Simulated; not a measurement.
The system is CrAgO2.

```xyz
4
Lattice="1.4925 0.8617 6.1700 -1.4925 0.8617 6.1700 0.0000 -1.7234 6.1700" Properties=species:S:1:pos:R:3 pbc="T T T"
Ag    0.0000    0.0000    0.0000
Cr    0.0000    0.0000    9.2550
O     0.0000    0.0000   16.4387
O     0.0000    0.0000    2.0713
```

Base run:

```yaml
Program: an electronic-structure code
Functional: PBEsol
Potentials_or_basis: built-in PAW
Cutoff: 420 eV
Density_cutoff: 1680 eV
k_mesh: 10 × 10 × 10
Occupations: fermi-dirac, width 0.05 eV
Spin: collinear spin, ferromagnetic start
Starting_moments: "[0.0, 3.0, 0.0, 0.0] μB"
```

Its results: band gap on the k mesh 0.50 eV, indirect (least direct gap 0.81 eV); pressure -3.4 GPa; net moment 3.00 μB per cell; site moments Ag +0.02; Cr +2.40; O +0.00 μB; largest force 0.667 eV/Å.

Q: The run is repeated on the same cell with these changes: functional from PBEsol to LDA. What comes out?

A: Band gap on the k mesh 0.34 eV, indirect (least direct gap 0.66 eV); pressure -9.7 GPa; net moment 3.00 μB per cell; site moments Ag +0.02; Cr +2.39; O +0.01 μB; largest force 0.769 eV/Å.

LDA binds more tightly than PBEsol, so the same cell stands under less pressure.

Caveats: a cell with one magnetic atom can't hold antiferromagnetic order, which such compounds often take; the PAW data sets come from PBE, with cores solved anew for the run's functional, which leaves a small shift of forces and pressure.

Not every run made on this cell is shown here.

Wall-clock times with 4 atoms in the input: PBEsol band structure, 13 s; LDA band structure, 15 s. They ran on 2 threads of AMD EPYC 7R43 (Zen 3). Launch command: `dft run input.yaml --threads 2 --pin off --max-ram 5632MiB --backend cpu --events-out ev --progress --plain --runs-dir out`. Each time covers all that its run computed. The hosts were shared with other jobs. The program was a development build.
